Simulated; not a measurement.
# SrO2: a relaxation, part 2 of 3

Aim: relax the cell and atoms of SrO2.

DFT PBE, scalar-relativistic, plane waves, PAW. Earlier steps stand in the parts before.

## Step 4: The relaxation

input.yaml

```yaml
crystal:
  lattice:
    - [-1.780739672, 1.780739672, 3.3986865332]
    - [1.780739672, -1.780739672, 3.3986865332]
    - [1.780739672, 1.780739672, -3.3986865332]
  atoms:
    - { symbol: Sr, position: [0.0, 0.0, 0.0] }
    - { symbol: O, position: [0.3895327349, 0.3895327349, 0.0] }
    - { symbol: O, position: [0.6104672651, 0.6104672651, 0.0] }
basis:
  ecutwfc: 420
kpoints:
  mp_grid: { grid: [10, 10, 10] }
hamiltonian:
  xc: pbe
scf:
  occupations: { method: gaussian, width: 0.02 }
output:
  forces: true
  stress: true
  eigenvalues: true
relax:
  adjacent_minimum: "off"
  f_tol: 0.005
  max_steps: 80
  cell: { stress_tol: 0.05 }
```

The run is started by

```bash
$ dft run input.yaml --threads 4 --pin off --max-ram 9216MiB --backend cpu --events-out ev --progress --plain --runs-dir out
```

Standard output:

```text
Warning: RAYON_NUM_THREADS=4 ignored (pool sized by the plan → 4); use --threads N
Engine: dft, x86_64-unknown-linux-gnu
Pseudopotentials: kind: paw
Pseudopotential: Sr, paw, valence charge 10, recommended cutoff 420 eV (normal), Sr.paw
Pseudopotential: O, paw, valence charge 6, recommended cutoff 420 eV (normal), O.paw
Functional definition: PBE
  parameter kappa = 0.804
  parameter beta = 0.06672455060314922
  exchange = pbe_x(kappa = kappa, mu = beta*pi^2/3)
  correlation = pbe_c(beta = beta)
Crystal: 3 atoms, lattice volume = 43.109 Å³
Basis set: ecut = 420 eV, 819 PW (Γ), exchange–correlation on 60×60×60 points (8 copies of the dense FFT grid, shifted against one another)
Bands: 15, of which v1, the nominal top of the filled ones, is band 11 counted from 1 (10 counted from 0)
Symmetry: 16 space group operations
Space group: I4/mmm (ITA 139), of the structure as read, at distance tolerance 3.5e-5 Å
k-points: 102 of 1000
Non-local potential: Sr, projectors of the file, l = 0: 3, l = 1: 2, l = 2: 2
Non-local potential: O, projectors of the file, l = 0: 2, l = 1: 2, l = 2: 1
PAW form: soft (Blöchl's): semilocal exchange-correlation on the pseudo side does not see the compensation charge
PAW one-centre angular grid: Sr, 110 points (default); XC on 64 Gauss nodes
PAW one-centre angular grid: O, 110 points (default); XC on 64 Gauss nodes
Initial density: superposition of atomic densities (neutral atoms: chi_scale 0, normalization atom), corrected by the library's trained network
Initial wavefunctions: pseudopotential atomic-orbital guess
Functional: x = pbe(κ = 0.804, μ = 0.2195149727645171), c = pbe(β = 0.06672455060314922)
SCF iter   1: F=—  HF=-4679.776794 eV  |F-HF|=—  |Δ(HF+E_count)|=         —  Δρ=3.87e-3  dr2=5.22e-3  ethr=1.77e-3  ⟨swp⟩=7.1  Hψ=10501  notcnv=0
preconditioner: auto → none  [insulator: Δε(μ)=2.995 eV  Ē_g=15.772 eV  σ=0.020 eV  W_gap=1.00  n_scr=10 (ndim 8)  ℏωp=25.3 eV  f_vac=0.002  D(μ)=0.00/eV (n_scr^D=0)  ε∞_Penn≈3.6]
SCF iter   2: F=—  HF=-4679.779142 eV  |F-HF|=—  |Δ(HF+E_count)|=   2.35e-3  Δρ=1.76e-3  dr2=7.40e-4  ethr=2.37e-5  ⟨swp⟩=2.5  Hψ=3384  notcnv=0
SCF iter   3: F=—  HF=-4679.779472 eV  |F-HF|=—  |Δ(HF+E_count)|=   3.31e-4  Δρ=6.96e-4  dr2=1.03e-4  ethr=3.36e-6  ⟨swp⟩=2.0  Hψ=2331  notcnv=0
SCF iter   4: F=—  HF=-4679.779625 eV  |F-HF|=—  |Δ(HF+E_count)|=   1.53e-4  Δρ=2.15e-4  dr2=1.24e-5  ethr=4.66e-7  ⟨swp⟩=2.6  Hψ=2601  notcnv=0
SCF iter   5: F=—  HF=-4679.779659 eV  |F-HF|=—  |Δ(HF+E_count)|=   3.36e-5  Δρ=4.59e-5  dr2=1.05e-6  ethr=5.66e-8  ⟨swp⟩=2.6  Hψ=2591  notcnv=0
SCF iter   6: F=-4679.779659 eV  HF=-4679.779659 eV  |F-HF|=1.76e-8  |Δ(HF+E_count)|=   9.22e-8  Δρ=7.97e-6  dr2=3.30e-8  ethr=4.55e-10  ⟨swp⟩=4.6  Hψ=8068  notcnv=0
SCF 1 converged in 6 iterations: F = -4679.779659 eV  dr2 = 3.30e-8
relax step   1: F+E_penalty+E_count = -4679.77965881 eV  Δ(F+E_penalty+E_count) = +0.000e0 eV  max|allowed force component| = 2.633e-3 eV/Å  Δτ_max = 0.0000 Å  P = +0.253 GPa  Ω = 43.109 Å³  (6 SCF iters, dr2 threshold 1.00e-7 eV, accepted)
Crystal: 3 atoms, lattice volume = 43.349 Å³
Basis set: ecut = 420 eV, 827 PW (Γ), exchange–correlation on 60×60×60 points (8 copies of the dense FFT grid, shifted against one another)
Initial density: handed on by an earlier stage of this run
Initial wavefunctions: those handed on with the density
iter 1 solved again at ethr=7.03e-7 eV; its pass at ethr=3.10e-3 eV (dr2=1.55e-4 eV) is discarded
SCF iter   1: F=—  HF=-4679.778890 eV  |F-HF|=—  |Δ(HF+E_count)|=         —  Δρ=1.01e-3  dr2=1.66e-4  ethr=7.03e-7  ⟨swp⟩=2.7  Hψ=10613  notcnv=0
preconditioner: auto → none  [insulator: Δε(μ)=2.986 eV  Ē_g=15.751 eV  σ=0.020 eV  W_gap=1.00  n_scr=10 (ndim 8)  ℏωp=25.2 eV  f_vac=0.001  D(μ)=0.00/eV (n_scr^D=0)  ε∞_Penn≈3.6]
SCF iter   2: F=—  HF=-4679.778877 eV  |F-HF|=—  |Δ(HF+E_count)|=   1.22e-5  Δρ=3.79e-4  dr2=1.11e-5  ethr=7.03e-7  ⟨swp⟩=2.0  Hψ=2037  notcnv=0
SCF iter   3: F=—  HF=-4679.778880 eV  |F-HF|=—  |Δ(HF+E_count)|=   2.74e-6  Δρ=1.57e-4  dr2=1.79e-6  ethr=5.05e-8  ⟨swp⟩=2.0  Hψ=2221  notcnv=0
iter 4 did not close the SCF: its close was put off for the readings that it lacked (scf_convergence_deferred on its scf_iter line)
SCF iter   4: F=-4679.778881 eV  HF=-4679.778881 eV  |F-HF|=5.48e-10  |Δ(HF+E_count)|=   1.09e-6  Δρ=9.89e-6  dr2=2.33e-8  ethr=8.16e-9  ⟨swp⟩=2.6  Hψ=2536  notcnv=0
iter 5 did not close the SCF: its close was put off for the readings that it lacked (scf_convergence_deferred on its scf_iter line)
SCF iter   5: F=-4679.778881 eV  HF=-4679.778881 eV  |F-HF|=3.87e-10  |Δ(HF+E_count)|=   8.03e-9  Δρ=2.15e-6  dr2=7.98e-10  ethr=1.06e-10  ⟨swp⟩=2.1  Hψ=2147  notcnv=0
SCF iter   6: F=-4679.778881 eV  HF=-4679.778881 eV  |F-HF|=2.00e-11  |Δ(HF+E_count)|=  6.15e-10  Δρ=2.98e-7  dr2=2.93e-11  ethr=3.63e-12  ⟨swp⟩=1.5  Hψ=4536  notcnv=0
SCF 2 converged in 6 iterations: F = -4679.778881 eV  dr2 = 2.93e-11
relax step   2: F+E_penalty+E_count = -4679.77888129 eV  Δ(F+E_penalty+E_count) = +7.775e-4 eV  max|allowed force component| = 1.365e-2 eV/Å  Δτ_max = 0.0017 Å  P = -0.165 GPa  Ω = 43.349 Å³  energy of the carried Pulay correction = -8.416e-4 eV  (6 SCF iters, dr2 threshold 2.14e-7 eV, accepted)
Crystal: 3 atoms, lattice volume = 43.258 Å³
iter 1 solved again at ethr=6.90e-8 eV; its pass at ethr=3.10e-3 eV (dr2=1.52e-5 eV) is discarded
SCF iter   1: F=—  HF=-4679.779276 eV  |F-HF|=—  |Δ(HF+E_count)|=         —  Δρ=2.87e-4  dr2=1.85e-5  ethr=6.90e-8  ⟨swp⟩=2.3  Hψ=9956  notcnv=0
preconditioner: auto → none  [insulator: Δε(μ)=2.987 eV  Ē_g=15.755 eV  σ=0.020 eV  W_gap=1.00  n_scr=10 (ndim 8)  ℏωp=25.2 eV  f_vac=0.000  D(μ)=0.00/eV (n_scr^D=0)  ε∞_Penn≈3.6]
SCF iter   2: F=—  HF=-4679.779296 eV  |F-HF|=—  |Δ(HF+E_count)|=   1.96e-5  Δρ=1.16e-4  dr2=1.55e-6  ethr=6.90e-8  ⟨swp⟩=2.6  Hψ=2371  notcnv=0
SCF iter   3: F=—  HF=-4679.779296 eV  |F-HF|=—  |Δ(HF+E_count)|=   9.67e-8  Δρ=4.74e-5  dr2=2.24e-7  ethr=7.04e-9  ⟨swp⟩=2.0  Hψ=2426  notcnv=0
iter 4 did not close the SCF: its close was put off for the readings that it lacked (scf_convergence_deferred on its scf_iter line)
SCF iter   4: F=-4679.779296 eV  HF=-4679.779296 eV  |F-HF|=1.01e-9  |Δ(HF+E_count)|=   8.85e-8  Δρ=3.25e-6  dr2=2.36e-9  ethr=1.02e-9  ⟨swp⟩=2.6  Hψ=2594  notcnv=0
iter 5 did not close the SCF: its close was put off for the readings that it lacked (scf_convergence_deferred on its scf_iter line)
SCF iter   5: F=-4679.779296 eV  HF=-4679.779296 eV  |F-HF|=8.00e-11  |Δ(HF+E_count)|=   1.63e-9  Δρ=6.34e-7  dr2=1.33e-10  ethr=1.07e-11  ⟨swp⟩=2.0  Hψ=2646  notcnv=0
SCF iter   6: F=-4679.779296 eV  HF=-4679.779296 eV  |F-HF|=0.00e0  |Δ(HF+E_count)|=  1.26e-10  Δρ=1.27e-7  dr2=3.85e-12  ethr=1.00e-12  ⟨swp⟩=1.0  Hψ=4169  notcnv=0
SCF 3 converged in 6 iterations: F = -4679.779296 eV  dr2 = 3.85e-12
relax step   3: F+E_penalty+E_count = -4679.77929586 eV  Δ(F+E_penalty+E_count) = -4.146e-4 eV  max|allowed force component| = 4.908e-3 eV/Å  Δτ_max = 0.0005 Å  P = +0.001 GPa  Ω = 43.258 Å³  energy of the carried Pulay correction = -4.936e-4 eV  (6 SCF iters, dr2 threshold 1.55e-7 eV, accepted)
Crystal: 3 atoms, lattice volume = 43.256 Å³
iter 1 solved again at ethr=1.20e-8 eV; its pass at ethr=3.10e-3 eV (dr2=2.64e-6 eV) is discarded
SCF iter   1: F=—  HF=-4679.779308 eV  |F-HF|=—  |Δ(HF+E_count)|=         —  Δρ=1.08e-4  dr2=2.85e-6  ethr=1.20e-8  ⟨swp⟩=3.1  Hψ=10227  notcnv=0
preconditioner: auto → none  [insulator: Δε(μ)=2.987 eV  Ē_g=15.756 eV  σ=0.020 eV  W_gap=1.00  n_scr=10 (ndim 8)  ℏωp=25.2 eV  f_vac=0.000  D(μ)=0.00/eV (n_scr^D=0)  ε∞_Penn≈3.6]
SCF iter   2: F=—  HF=-4679.779330 eV  |F-HF|=—  |Δ(HF+E_count)|=   2.28e-5  Δρ=3.21e-5  dr2=1.25e-7  ethr=1.20e-8  ⟨swp⟩=2.0  Hψ=2409  notcnv=0
iter 3 did not close the SCF: its close was put off for the readings that it lacked (scf_convergence_deferred on its scf_iter line)
SCF iter   3: F=-4679.779330 eV  HF=-4679.779330 eV  |F-HF|=5.37e-9  |Δ(HF+E_count)|=   9.60e-9  Δρ=1.15e-5  dr2=1.13e-8  ethr=5.69e-10  ⟨swp⟩=2.0  Hψ=2617  notcnv=0
iter 4 did not close the SCF: its close was put off for the readings that it lacked (scf_convergence_deferred on its scf_iter line)
SCF iter   4: F=-4679.779330 eV  HF=-4679.779330 eV  |F-HF|=5.82e-11  |Δ(HF+E_count)|=   5.90e-9  Δρ=1.00e-6  dr2=2.10e-10  ethr=5.14e-11  ⟨swp⟩=2.1  Hψ=2150  notcnv=0
iter 5 did not close the SCF: its close was put off for the readings that it lacked (scf_convergence_deferred on its scf_iter line)
SCF iter   5: F=-4679.779330 eV  HF=-4679.779330 eV  |F-HF|=9.09e-13  |Δ(HF+E_count)|=  2.91e-11  Δρ=2.96e-7  dr2=1.31e-11  ethr=1.00e-12  ⟨swp⟩=2.1  Hψ=2075  notcnv=0
SCF iter   6: F=-4679.779330 eV  HF=-4679.779330 eV  |F-HF|=0.00e0  |Δ(HF+E_count)|=  5.46e-12  Δρ=5.53e-8  dr2=4.54e-13  ethr=1.00e-12  ⟨swp⟩=1.6  Hψ=3571  notcnv=0
SCF 4 converged in 6 iterations: F = -4679.779330 eV  dr2 = 4.54e-13
relax step   4: F+E_penalty+E_count = -4679.77933044 eV  Δ(F+E_penalty+E_count) = -3.458e-5 eV  max|allowed force component| = 2.498e-3 eV/Å  Δτ_max = 0.0001 Å  P = +0.011 GPa  Ω = 43.256 Å³  energy of the carried Pulay correction = -4.651e-4 eV  (6 SCF iters, dr2 threshold 1.48e-8 eV, accepted)
Crystal: 3 atoms, lattice volume = 43.267 Å³
iter 1 solved again at ethr=3.06e-8 eV; its pass at ethr=3.10e-3 eV (dr2=6.74e-6 eV) is discarded
SCF iter   1: F=—  HF=-4679.779303 eV  |F-HF|=—  |Δ(HF+E_count)|=         —  Δρ=1.86e-4  dr2=6.95e-6  ethr=3.06e-8  ⟨swp⟩=2.7  Hψ=10292  notcnv=0
preconditioner: auto → none  [insulator: Δε(μ)=2.985 eV  Ē_g=15.755 eV  σ=0.020 eV  W_gap=1.00  n_scr=10 (ndim 8)  ℏωp=25.2 eV  f_vac=0.000  D(μ)=0.00/eV (n_scr^D=0)  ε∞_Penn≈3.6]
SCF iter   2: F=—  HF=-4679.779325 eV  |F-HF|=—  |Δ(HF+E_count)|=   2.17e-5  Δρ=5.79e-5  dr2=2.80e-7  ethr=3.06e-8  ⟨swp⟩=2.0  Hψ=2389  notcnv=0
SCF iter   3: F=—  HF=-4679.779325 eV  |F-HF|=—  |Δ(HF+E_count)|=   7.19e-8  Δρ=2.12e-5  dr2=3.01e-8  ethr=1.27e-9  ⟨swp⟩=2.0  Hψ=2515  notcnv=0
iter 4 did not close the SCF: its close was put off for the readings that it lacked (scf_convergence_deferred on its scf_iter line)
SCF iter   4: F=-4679.779325 eV  HF=-4679.779325 eV  |F-HF|=7.91e-11  |Δ(HF+E_count)|=   2.21e-8  Δρ=1.39e-6  dr2=3.49e-10  ethr=1.37e-10  ⟨swp⟩=2.0  Hψ=2166  notcnv=0
iter 5 did not close the SCF: its close was put off for the readings that it lacked (scf_convergence_deferred on its scf_iter line)
SCF iter   5: F=-4679.779325 eV  HF=-4679.779325 eV  |F-HF|=1.82e-12  |Δ(HF+E_count)|=  4.55e-11  Δρ=2.93e-7  dr2=1.77e-11  ethr=1.58e-12  ⟨swp⟩=2.2  Hψ=2437  notcnv=0
SCF iter   6: F=-4679.779325 eV  HF=-4679.779325 eV  |F-HF|=9.09e-13  |Δ(HF+E_count)|=  5.46e-12  Δρ=7.84e-8  dr2=1.45e-12  ethr=1.00e-12  ⟨swp⟩=2.0  Hψ=4137  notcnv=0
SCF 5 converged in 6 iterations: F = -4679.779325 eV  dr2 = 1.45e-12
relax step   5: F+E_penalty+E_count = -4679.77932530 eV  Δ(F+E_penalty+E_count) = +5.144e-6 eV  max|allowed force component| = 1.935e-4 eV/Å  Δτ_max = 0.0003 Å  P = +0.000 GPa  Ω = 43.267 Å³  energy of the carried Pulay correction = -4.737e-4 eV  (6 SCF iters, dr2 threshold 6.80e-9 eV, accepted)
Initial wavefunctions: pseudopotential atomic-orbital guess (no wavefunctions were taken with the density)
iter 1 solved again at ethr=1.55e-6 eV; its pass at ethr=3.10e-3 eV (dr2=3.42e-4 eV) is discarded
SCF iter   1: F=—  HF=-4679.779779 eV  |F-HF|=—  |Δ(HF+E_count)|=         —  Δρ=2.69e-5  dr2=3.85e-8  ethr=1.55e-6  ⟨swp⟩=3.3  Hψ=14746  notcnv=0
eigensolver tolerance schedule: the retry pair's looser diagonalisation over-reported the residual by 8872.37 of it (diagonalisation noise at an unbounded share of the residual, at the tolerance the schedule requests for it); recorded, not acted on — ethr = c·dr2/N_el stays at c = 1.0e-1
preconditioner: auto → none  [insulator: Δε(μ)=2.986 eV  Ē_g=15.755 eV  σ=0.020 eV  W_gap=1.00  n_scr=10 (ndim 8)  ℏωp=25.2 eV  f_vac=0.000  D(μ)=0.00/eV (n_scr^D=0)  ε∞_Penn≈3.6]
SCF iter   2: F=—  HF=-4679.779806 eV  |F-HF|=—  |Δ(HF+E_count)|=   2.77e-5  Δρ=1.31e-5  dr2=8.44e-9  ethr=1.75e-10  ⟨swp⟩=4.1  Hψ=3989  notcnv=0
SCF iter   3: F=—  HF=-4679.779807 eV  |F-HF|=—  |Δ(HF+E_count)|=   1.89e-7  Δρ=2.84e-6  dr2=1.81e-9  ethr=3.84e-11  ⟨swp⟩=2.0  Hψ=2597  notcnv=0
SCF iter   4: F=—  HF=-4679.779807 eV  |F-HF|=—  |Δ(HF+E_count)|=   4.53e-9  Δρ=7.93e-7  dr2=4.63e-11  ethr=8.21e-12  ⟨swp⟩=2.2  Hψ=2181  notcnv=0
iter 5 did not close the SCF: its close was put off for the readings that it lacked (scf_convergence_deferred on its scf_iter line)
SCF iter   5: F=-4679.779807 eV  HF=-4679.779807 eV  |F-HF|=4.55e-12  |Δ(HF+E_count)|=  6.05e-10  Δρ=1.78e-7  dr2=6.64e-12  ethr=1.00e-12  ⟨swp⟩=2.1  Hψ=2522  notcnv=0
SCF iter   6: F=-4679.779807 eV  HF=-4679.779807 eV  |F-HF|=1.82e-12  |Δ(HF+E_count)|=  8.19e-12  Δρ=4.73e-8  dr2=3.23e-13  ethr=1.00e-12  ⟨swp⟩=5.0  Hψ=7262  notcnv=0
SCF 6 converged in 6 iterations: F = -4679.779807 eV  dr2 = 3.23e-13
relax step   6: F+E_penalty+E_count = -4679.77980654 eV  Δ(F+E_penalty+E_count) = -4.812e-4 eV  max|allowed force component| = 9.272e-5 eV/Å  Δτ_max = 0.0000 Å  P = +0.020 GPa  Ω = 43.267 Å³  stress off target by 2.57e-2 GPa  SCF on the basis re-selected at this cell (its energy is not comparable with the rows above)  (6 SCF iters)
basis re-selected at this cell: Δ(F+E_penalty+E_count) = -4.812e-4 eV, ΔP = +0.020 GPa vs the last step (what re-selecting the basis moved, of the pressure what is left beyond the Pulay correction that the steps carried, after the strain that the cell walked since its last selection, with what the two solves' SCF thresholds leave and, on support functions, any second-order correction that the steps lacked; it is no measure of the basis error at this ecutwfc). This SCF's stress stands 2.57e-2 GPa from its target on what of the cell is left free (relax.cell.stress_tol is 5.00e-2 GPa) and its largest allowed force component is 9.27e-5 eV/Å (relax.f_tol is 5.00e-3 eV/Å): within both
SCF converged after 6 iterations
Free energy (F): -4679.779807 eV
Harris-Foulkes:  -4679.779807 eV  (|F-HF|=1.82e-12)
Internal energy: -4679.779807 eV  (E = F + TS)
E sigma→0 (E₀):  -4679.779807 eV
Fermi energy:    9.459446 eV
--- Per-component energies (eV) ---
  E_band       = -85.988415
  E_kinetic    = 594.739405
  E_local      = -1263.223133  (includes V_loc(G=0)·N_el)
  E_nonlocal   = 298.222939
  E_hartree    = 373.170405
  E_xc         = -321.829514
  E_vxc        = -351.528281  (∫ρ·V_xc dr)
  E_paw        = -3009.513084  (= ΣΔE_a)
  E_vpaw       = -110.544964  (= ΣTr[D̂ρ^β])
  E_aug_tail   = 0.004815  (compensation charges beyond the density's cutoff)
  E_ewald      = -1351.351639
  E_smearing   = -0.000000  (= −TS)
  E_closure    = 0.000000  (closes the sum)
  Σ components = -4679.779807   (vs F -4679.779807, Δ=0.00e0)
--- Forces (eV/Å), atoms counted from 1 ---
  atom   1  Sr     0.00000000     0.00000000     0.00000000
  atom   2  O     -0.00000000    -0.00000000    -0.00009272
  atom   3  O      0.00000000    -0.00000000     0.00009272
  max |Σ_I F_I| component: 5.20e-18 eV/Å
--- Stress (GPa, compression-positive) ---
        0.017644       0.000000       0.000000
        0.000000       0.017644       0.000000
        0.000000      -0.000000       0.025657
  P = ⅓ Tr σ = 0.0203 GPa (0.203 kbar)
--- Band table (eV; the first three rows and the last of 102) ---
  k-point 0: bands = ["-25.5740", "-12.8171", "-7.4601", "-7.3789", "-7.3789", "-6.3783", "1.6080", "4.5293", "4.5293", "6.8895", "6.8895", "11.9481", "12.6884", "12.7967", "15.4205"]
  k-point 1: bands = ["-25.5598", "-12.8709", "-7.4555", "-7.4325", "-7.2924", "-6.4100", "1.6643", "4.1295", "4.4983", "6.7564", "7.0779", "12.4058", "12.6558", "13.3157", "15.4761"]
  k-point 2: bands = ["-25.5238", "-12.9555", "-7.5706", "-7.4953", "-7.2170", "-6.4231", "1.8129", "3.5461", "4.4542", "6.4245", "7.4735", "12.5696", "13.6564", "14.2216", "15.5538"]
  k-point 101: bands = ["-25.5378", "-12.7247", "-8.8269", "-7.4547", "-7.4547", "-5.5052", "2.9324", "4.2455", "4.2455", "7.9666", "7.9666", "11.0325", "11.4450", "14.1020", "16.3790"]
--- Relaxed structure (5 steps of the walk, 5 accepted, 1 SCFs on fresh bases) ---
  F+E_penalty+E_count = -4679.77980654 eV   max|allowed force component| = 9.272e-5 eV/Å   (the final SCF, on the basis selected at the relaxed cell)
  cell:  # Å, volume = 43.2673 Å³
    - [-1.7816453548493623, 1.7816453548493623, 3.4076708070326927]
    - [1.7816453548493623, -1.7816453548493623, 3.4076708070326927]
    - [1.7816453548493623, 1.7816453548493623, -3.4076708070326927]
  atoms:
    - { symbol: Sr, position: [1.9937889275285035e-20, 1.9937889275284993e-20, -4.964070637150157e-35] }
    - { symbol: O, position: [0.3897758343387574, 0.3897758343387574, 3.289809266702356e-35] }
    - { symbol: O, position: [0.6102241656612425, 0.6102241656612425, 4.2886127661554545e-35] }
```

Wall time 6.1 s (4 threads of an x86-64 CPU, shared host); peak memory 0.52 GiB.

The steps of the relaxation:

```csv
step,energy from step 1 (eV/cell),largest force component (eV/Å),pressure (GPa),volume (Å³)
1,0.0000,0.0026,0.25,43.11
2,0.0008,0.0136,-0.17,43.35
3,0.0004,0.0049,0.00,43.26
4,0.0003,0.0025,0.01,43.26
5,0.0003,0.0002,0.00,43.27
6,-0.0001,0.0001,0.02,43.27
```

Step 1 is the start. Step 6 repeats the geometry before it on a plane-wave basis chosen anew for that cell, so its energy need not be comparable with the rows above. The walk judges its steps with a correction for the finite basis (Pulay term) that this column leaves out, so accepted steps can climb here and lower ones be refused.

Lengths and angles in the start's conventional setting:

|  | before | after | change |
| --- | --- | --- | --- |
| a (Å) | 3.561 | 3.563 | +0.1 % |
| b (Å) | 3.561 | 3.563 | +0.1 % |
| c (Å) | 6.797 | 6.815 | +0.3 % |
| volume (Å³/atom) | 14.37 | 14.42 | +0.4 % |
| shortest distance (Å) | 1.502 | 1.502 | 0.0 % |
| space group (0.01 Å) | I4/mmm | I4/mmm | same |

The run keeps the 16 symmetry operations of the start, so it could not have lowered the symmetry.

(Part 2 of 3 ends here.)
